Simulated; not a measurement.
# GaN (P6_3mc): a series of runs, part 2 of 2

### 3 Single point, PBE, 10.63 Å³/atom (volume scaled by 0.94)

Input file input.yaml:

```yaml
crystal:
  lattice:
    - [3.1150838257, 0.0, 0.0]
    - [-1.5575419129, 2.697741728, 0.0]
    - [0.0, 0.0, 5.0605418376]
  atoms:
    - { symbol: Ga, position: [0.6666666667, 0.3333333333, 0.5] }
    - { symbol: Ga, position: [0.3333333333, 0.6666666667, 0.0] }
    - { symbol: "N", position: [0.6666666667, 0.3333333333, 0.875] }
    - { symbol: "N", position: [0.3333333333, 0.6666666667, 0.375] }
hamiltonian:
  xc: pbe
  pseudopotentials: { kind: paw, partial_waves: polarizable }
kpoints:
  mp_grid: { grid: [10, 10, 5] }
scf:
  occupations: { method: fermi_dirac, width: 0.05 }
output:
  forces: true
  stress: true
  eigenvalues: true
  write_density: true
  write_potential: true
  elf: true
  volumetric_format: npy
```

Potentials or basis: built-in PAW polarizable.

On the command line:

```
> dft run input.yaml --threads 2 --pin off --max-ram 5120MiB --backend cpu --events-out ev --progress --plain --runs-dir out
```

What it wrote:

```text
Warning: RAYON_NUM_THREADS=2 ignored (pool sized by the plan → 2); use --threads N
Engine: dft, x86_64-unknown-linux-gnu
Pseudopotentials: kind: paw
Pseudopotential: Ga, paw, valence charge 13, recommended cutoff 420 eV (normal), Ga.paw
Pseudopotential: N, paw, valence charge 5, recommended cutoff 420 eV (normal), N.paw
Functional definition: PBE
  parameter kappa = 0.804
  parameter beta = 0.06672455060314922
  exchange = pbe_x(kappa = kappa, mu = beta*pi^2/3)
  correlation = pbe_c(beta = beta)
Crystal: 4 atoms, lattice volume = 42.527 Å³
Basis set: ecut = 420 eV, 833 PW (Γ), exchange–correlation on 48×48×72 points (8 copies of the dense FFT grid, shifted against one another)
Bands: 22, of which v1, the nominal top of the filled ones, is band 18 counted from 1 (17 counted from 0)
Symmetry: 12 space group operations
Space group: P63mc (ITA 186), of the structure as read, at distance tolerance 3.5e-5 Å
k-points: 42 of 500 (time reversal used)
Non-local potential: Ga, projectors of the file, l = 0: 2, l = 1: 2, l = 2: 3, l = 3: 1
Non-local potential: N, projectors of the file, l = 0: 2, l = 1: 2, l = 2: 1
PAW form: soft (Blöchl's): semilocal exchange-correlation on the pseudo side does not see the compensation charge
PAW one-centre angular grid: Ga, 590 points (default); XC on 64 Gauss nodes
PAW one-centre angular grid: N, 110 points (default); XC on 64 Gauss nodes
Initial density: superposition of atomic densities (neutral atoms: chi_scale 0, normalization atom), corrected by the library's trained network
Initial wavefunctions: pseudopotential atomic-orbital guess
Functional: x = pbe(κ = 0.804, μ = 0.2195149727645171), c = pbe(β = 0.06672455060314922)
Partial waves of N: polarizable
Partial waves of Ga: polarizable
SCF iter   1: F=—  HF=-8335.556811 eV  |F-HF|=—  |Δ(HF+E_count)|=         —  Δρ=8.96e-4  dr2=1.29e-4  ethr=1.77e-3  ⟨swp⟩=5.1  Hψ=3755  notcnv=0
preconditioner: auto → Resta (q_TF=auto, 2.654 Å⁻¹)  ε∞=5.0  [insulator: Δε(μ)=2.372 eV  Ē_g=17.093 eV  σ=0.050 eV  W_gap=1.00  n_scr=22 (ndim 8)  ℏωp=34.2 eV  f_vac=0.004  D(μ)=0.00/eV (n_scr^D=0)  ε∞_Penn≈5.0]
SCF iter   2: F=—  HF=-8335.557367 eV  |F-HF|=—  |Δ(HF+E_count)|=   5.56e-4  Δρ=4.58e-4  dr2=2.84e-5  ethr=3.59e-7  ⟨swp⟩=2.8  Hψ=2173  notcnv=0
SCF iter   3: F=—  HF=-8335.557474 eV  |F-HF|=—  |Δ(HF+E_count)|=   1.07e-4  Δρ=1.83e-4  dr2=6.58e-6  ethr=7.90e-8  ⟨swp⟩=2.0  Hψ=1665  notcnv=0
SCF iter   4: F=—  HF=-8335.557489 eV  |F-HF|=—  |Δ(HF+E_count)|=   1.50e-5  Δρ=5.93e-5  dr2=1.03e-6  ethr=1.83e-8  ⟨swp⟩=2.0  Hψ=1642  notcnv=0
SCF iter   5: F=—  HF=-8335.557491 eV  |F-HF|=—  |Δ(HF+E_count)|=   2.32e-6  Δρ=1.92e-5  dr2=1.21e-7  ethr=2.87e-9  ⟨swp⟩=2.0  Hψ=1547  notcnv=0
SCF iter   6: F=-8335.557492 eV  HF=-8335.557492 eV  |F-HF|=2.25e-8  |Δ(HF+E_count)|=   1.66e-7  Δρ=7.58e-6  dr2=2.69e-8  ethr=2.78e-10  ⟨swp⟩=8.4  Hψ=5983  notcnv=0
SCF 1 converged in 6 iterations: F = -8335.557492 eV  dr2 = 2.69e-8
SCF converged after 6 iterations
Free energy (F): -8335.557492 eV
Harris-Foulkes:  -8335.557492 eV  (|F-HF|=2.25e-8)
Internal energy: -8335.557492 eV  (E = F + TS)
E sigma→0 (E₀):  -8335.557492 eV
Fermi energy:    12.057584 eV
--- Per-component energies (eV) ---
  E_band       = 25.750182
  E_kinetic    = 500.835820
  E_local      = -3791.018876  (includes V_loc(G=0)·N_el)
  E_nonlocal   = 949.312479
  E_hartree    = 1755.767683
  E_xc         = -259.965175
  E_vxc        = -271.424696  (∫ρ·V_xc dr)
  E_paw        = -4240.313880  (= ΣΔE_a)
  E_vpaw       = -873.486926  (= ΣTr[D̂ρ^β])
  E_aug_tail   = -0.000087  (compensation charges beyond the density's cutoff)
  E_ewald      = -3250.175457
  E_smearing   = -0.000000  (= −TS)
  E_closure    = -0.000000  (closes the sum)
  Σ components = -8335.557492   (vs F -8335.557492, Δ=0.00e0)
--- Forces (eV/Å), atoms counted from 1 ---
  atom   1  Ga     0.00000000     0.00000000    -0.15502635
  atom   2  Ga    -0.00000000    -0.00000000    -0.15502635
  atom   3  N      0.00000000     0.00000000     0.15503051
  atom   4  N     -0.00000000    -0.00000000     0.15503051
  max |Σ_I F_I| component: 8.31e-6 eV/Å
--- Stress (GPa, compression-positive) ---
       20.741172       0.000000       0.000000
        0.000000      20.741172       0.000000
        0.000000       0.000000      23.507957
  P = ⅓ Tr σ = 21.6634 GPa (216.634 kbar)
--- Band table (eV; the first three rows and the last of 42) ---
  k-point 0: bands = ["-5.7877", "-4.6495", "-2.7470", "-2.7220", "-2.7220", "-2.6443", "-2.6443", "-2.4110", "-2.4110", "-2.2902", "-2.2902", "-1.0297", "3.2659", "9.6903", "9.6903", "10.7697", "10.8344", "10.8344", "13.2123", "15.5446", "20.4433", "21.1248"]
  k-point 1: bands = ["-5.6565", "-4.7157", "-2.7193", "-2.7193", "-2.7186", "-2.6561", "-2.6561", "-2.3951", "-2.3951", "-2.2978", "-2.2978", "-1.4854", "4.0860", "9.7221", "9.7949", "9.7949", "10.7206", "10.7206", "14.0512", "15.6180", "20.1695", "21.1660"]
  k-point 2: bands = ["-5.3187", "-4.9454", "-2.7069", "-2.7069", "-2.6826", "-2.6826", "-2.5782", "-2.3584", "-2.3584", "-2.3215", "-2.3215", "-2.1795", "5.8505", "7.8538", "10.0732", "10.0732", "10.4268", "10.4268", "15.1755", "15.6694", "19.7201", "19.9781"]
  k-point 41: bands = ["-4.4654", "-4.4414", "-2.6153", "-2.5899", "-2.5720", "-2.5066", "-2.4018", "-2.4003", "-2.3541", "-2.3424", "-0.6991", "-0.5620", "4.3275", "4.4739", "6.0766", "6.8757", "8.8810", "9.1949", "17.3660", "17.5483", "18.4929", "18.9349"]
```

rho_z.tsv:

```text
# z_ang	rho[e/angstrom^3]
# format = dft-planar-average/11
# lattice	3.115083826	0.000000000	0.000000000
# lattice	-1.557541913	2.697741728	0.000000000
# lattice	0.000000000	0.000000000	5.060541838
# sites	4
# site	31	1.557541913	0.899247243	2.530270919
# site	31	-0.000000000	1.798494485	0.000000000
# site	7	1.557541913	0.899247243	4.427974108
# site	7	-0.000000000	1.798494485	1.897703189
0.000000	2.292927e0
0.140571	1.862092e0
0.281141	1.120314e0
0.421712	5.775010e-1
0.562282	3.212875e-1
0.702853	2.226900e-1
[... 28 lines left out ...]
4.779401	1.493288e0
4.919971	2.053227e0
```

v_z.tsv:

```text
# z_ang	v_es[eV]	v_tot[eV]
# format = dft-planar-average/11
# xc	pbe
# density_cutoff_ev	1680
# datasets	Ga=:simpson_from_first_knot:soft	N=:simpson_from_first_knot:soft
# lattice	3.115083826	0.000000000	0.000000000
# lattice	-1.557541913	2.697741728	0.000000000
# lattice	0.000000000	0.000000000	5.060541838
# sites	4
# site	31	1.557541913	0.899247243	2.530270919
# site	31	-0.000000000	1.798494485	0.000000000
# site	7	1.557541913	0.899247243	4.427974108
# site	7	-0.000000000	1.798494485	1.897703189
0.000000	3.165040e0	-1.005940e1
0.140571	4.154250e0	-8.328539e0
0.281141	4.882508e0	-6.710803e0
0.421712	5.851682e0	-4.717239e0
0.562282	7.179807e0	-2.320570e0
0.702853	8.857159e0	1.577136e-1
[... 28 lines left out ...]
4.779401	1.564378e-1	-1.383107e1
4.919971	1.682034e0	-1.207522e1
```

Run time: 1.6 s. Hardware: 2 threads of Intel Xeon 6975P-C (Granite Rapids), shared host; peak memory 0.42 GiB.

What came out:

```
Free energy            : -8335.5575 eV
Pressure               : 21.7 GPa
Largest force          : 0.155 eV/Å
Band gap on the k mesh : 2.38 eV, direct
```

Caveat: odd divisions of the mesh miss points on the zone boundary, where band edges often lie, so the gap on the mesh can be too wide; the pressure holds a Pulay correction of +0.6 GPa for the finite cutoff.

### 4 Single point, PBE, 10.86 Å³/atom (volume scaled by 0.96)

input.yaml: that of step 3 with these lines changed.

```diff
@@ -2,5 +2,5 @@
   lattice:
-    - [3.1150838257, 0.0, 0.0]
-    - [-1.5575419129, 2.697741728, 0.0]
-    - [0.0, 0.0, 5.0605418376]
+    - [3.1370217585, 0.0, 0.0]
+    - [-1.5685108793, 2.7167405351, 0.0]
+    - [0.0, 0.0, 5.0961806304]
   atoms:
@@ -21,5 +21 @@
   eigenvalues: true
-  write_density: true
-  write_potential: true
-  elf: true
-  volumetric_format: npy
```

On the command line:

```
> dft run input.yaml --threads 2 --pin off --max-ram 5120MiB --backend cpu --events-out ev --progress --plain --runs-dir out
```

It took 1.8 s on 2 threads of Intel Xeon 6975P-C (Granite Rapids), shared host; peak memory 0.41 GiB.

The run converged. Its results:

```
Free energy            : -8335.6646 eV
Pressure               : 16.4 GPa
Largest force          : 0.149 eV/Å
Band gap on the k mesh : 2.24 eV, direct
```

Caveat: odd divisions of the mesh miss points on the zone boundary, where band edges often lie, so the gap on the mesh can be too wide; the pressure holds a Pulay correction of +0.5 GPa for the finite cutoff.

### 5 Single point, PBE, 11.08 Å³/atom (volume scaled by 0.98)

input.yaml: that of step 4 with these lines changed.

```diff
@@ -2,5 +2,5 @@
   lattice:
-    - [3.1370217585, 0.0, 0.0]
-    - [-1.5685108793, 2.7167405351, 0.0]
-    - [0.0, 0.0, 5.0961806304]
+    - [3.158657075, 0.0, 0.0]
+    - [-1.5793285375, 2.7354772688, 0.0]
+    - [0.0, 0.0, 5.1313278144]
   atoms:
```

On the command line:

```
> dft run input.yaml --threads 2 --pin off --max-ram 5120MiB --backend cpu --events-out ev --progress --plain --runs-dir out
```

Run time: 1.7 s. Hardware: 2 threads of Intel Xeon 6975P-C (Granite Rapids), shared host; peak memory 0.41 GiB.

Results (log left out):

```
Free energy            : -8335.7433 eV
Pressure               : 11.6 GPa
Largest force          : 0.143 eV/Å
Band gap on the k mesh : 2.10 eV, direct
```

Caveat: odd divisions of the mesh miss points on the zone boundary, where band edges often lie, so the gap on the mesh can be too wide; the pressure holds a Pulay correction of +0.5 GPa for the finite cutoff.

### 6 Single point, PBE, 11.31 Å³/atom

input.yaml: that of step 5 with these lines changed.

```diff
@@ -2,5 +2,5 @@
   lattice:
-    - [3.158657075, 0.0, 0.0]
-    - [-1.5793285375, 2.7354772688, 0.0]
-    - [0.0, 0.0, 5.1313278144]
+    - [3.18, 0.0, 0.0]
+    - [-1.59, 2.753960784, 0.0]
+    - [0.0, 0.0, 5.166]
   atoms:
```

Potentials or basis: built-in PAW polarizable.

On the command line:

```
> dft run input.yaml --threads 2 --pin off --max-ram 5120MiB --backend cpu --events-out ev --progress --plain --runs-dir out
```

It took 1.4 s on 2 threads of Intel Xeon 6975P-C (Granite Rapids), shared host; peak memory 0.41 GiB.

The run converged. Its results:

```yaml
Free_energy: -8335.7965 eV
Pressure: 7.3 GPa
Largest_force: 0.137 eV/Å
Band_gap_on_the_k_mesh: 1.96 eV, direct
```

Caveat: odd divisions of the mesh miss points on the zone boundary, where band edges often lie, so the gap on the mesh can be too wide; the pressure holds a Pulay correction of +0.5 GPa for the finite cutoff.

### 7 Single point, PBE, 11.54 Å³/atom (volume scaled by 1.02)

input.yaml: that of step 6 with these lines changed.

```diff
@@ -2,5 +2,5 @@
   lattice:
-    - [3.18, 0.0, 0.0]
-    - [-1.59, 2.753960784, 0.0]
-    - [0.0, 0.0, 5.166]
+    - [3.2010602164, 0.0, 0.0]
+    - [-1.6005301082, 2.7721994664, 0.0]
+    - [0.0, 0.0, 5.2002129176]
   atoms:
@@ -21 +21,5 @@
   eigenvalues: true
+  write_density: true
+  write_potential: true
+  elf: true
+  volumetric_format: npy
```

On the command line:

```
> dft run input.yaml --threads 2 --pin off --max-ram 5120MiB --backend cpu --events-out ev --progress --plain --runs-dir out
```

Wall time 1.7 s (2 threads of Intel Xeon 6975P-C (Granite Rapids), shared host); peak memory 0.43 GiB.

Results (log left out):

| Item | Value |
| --- | --- |
| Free energy | -8335.8265 eV |
| Pressure | 3.4 GPa |
| Largest force | 0.131 eV/Å |
| Band gap on the k mesh | 1.83 eV, direct |

Caveat: odd divisions of the mesh miss points on the zone boundary, where band edges often lie, so the gap on the mesh can be too wide; the pressure holds a Pulay correction of +0.5 GPa for the finite cutoff.

### 8 Single point, PBE, 11.76 Å³/atom (volume scaled by 1.04)

input.yaml: that of step 7 with these lines changed.

```diff
@@ -2,5 +2,5 @@
   lattice:
-    - [3.2010602164, 0.0, 0.0]
-    - [-1.6005301082, 2.7721994664, 0.0]
-    - [0.0, 0.0, 5.2002129176]
+    - [3.2218469041, 0.0, 0.0]
+    - [-1.6109234521, 2.7902012661, 0.0]
+    - [0.0, 0.0, 5.2339814801]
   atoms:
@@ -21,5 +21 @@
   eigenvalues: true
-  write_density: true
-  write_potential: true
-  elf: true
-  volumetric_format: npy
```

On the command line:

```
> dft run input.yaml --threads 2 --pin off --max-ram 5120MiB --backend cpu --events-out ev --progress --plain --runs-dir out
```

Wall time 1.3 s (2 threads of Intel Xeon 6975P-C (Granite Rapids), shared host); peak memory 0.42 GiB.

It converged, with:

- Free energy: -8335.8359 eV
- Pressure: -0.1 GPa
- Largest force: 0.126 eV/Å
- Band gap on the k mesh: 1.70 eV, direct

Caveat: odd divisions of the mesh miss points on the zone boundary, where band edges often lie, so the gap on the mesh can be too wide; the pressure holds a Pulay correction of +0.5 GPa for the finite cutoff.

### 9 Single point, PBE, 11.99 Å³/atom (volume scaled by 1.06)

input.yaml: that of step 8 with these lines changed.

```diff
@@ -2,5 +2,5 @@
   lattice:
-    - [3.2218469041, 0.0, 0.0]
-    - [-1.6109234521, 2.7902012661, 0.0]
-    - [0.0, 0.0, 5.2339814801]
+    - [3.2423687753, 0.0, 0.0]
+    - [-1.6211843877, 2.8079737278, 0.0]
+    - [0.0, 0.0, 5.2673198406]
   atoms:
```

Potentials or basis: built-in PAW polarizable.

On the command line:

```
> dft run input.yaml --threads 2 --pin off --max-ram 5120MiB --backend cpu --events-out ev --progress --plain --runs-dir out
```

Run time: 1.4 s. Hardware: 2 threads of Intel Xeon 6975P-C (Granite Rapids), shared host; peak memory 0.42 GiB.

The run converged. Its results:

```yaml
Free_energy: -8335.8265 eV
Pressure: -3.2 GPa
Largest_force: 0.121 eV/Å
Band_gap_on_the_k_mesh: 1.58 eV, direct
```

Caveat: odd divisions of the mesh miss points on the zone boundary, where band edges often lie, so the gap on the mesh can be too wide; the pressure holds a Pulay correction of +0.5 GPa for the finite cutoff.

### 10 Equation of state, PBE

This step only gathers the single runs of the series.

What came out:

* Equilibrium volume: 11.76 Å³/atom
* Bulk modulus at fixed shape and positions: 172 GPa
* Pressure derivative of the bulk modulus: 4.4

Energy against volume, from the lowest point:
```
volume (Å³/atom)  energy (meV/atom)
          10.632              69.59
          10.858              42.81
          11.084              23.14
          11.310               9.84
          11.537               2.33
          11.763               0.00
          11.989               2.33
```

Caveat: the cell was scaled at fixed shape and fractional positions, which overstates the stiffness of a crystal with free parameters, most of all of layers and chains.

### 11 Against experiment

Step 2. Against the measured gap of GaN, 3.503 eV (direct; quoted in “Studying electronic properties in GaN without electrical contacts using γ-γ vs e−-γ Perturbed Angular Correlations”, 2019, pmc:6823545), the calculated 1.96 eV is off by -1.55 eV. Spin-orbit coupling on Ga is left out. The value is that of BPBE, without temperature or zero-point motion.
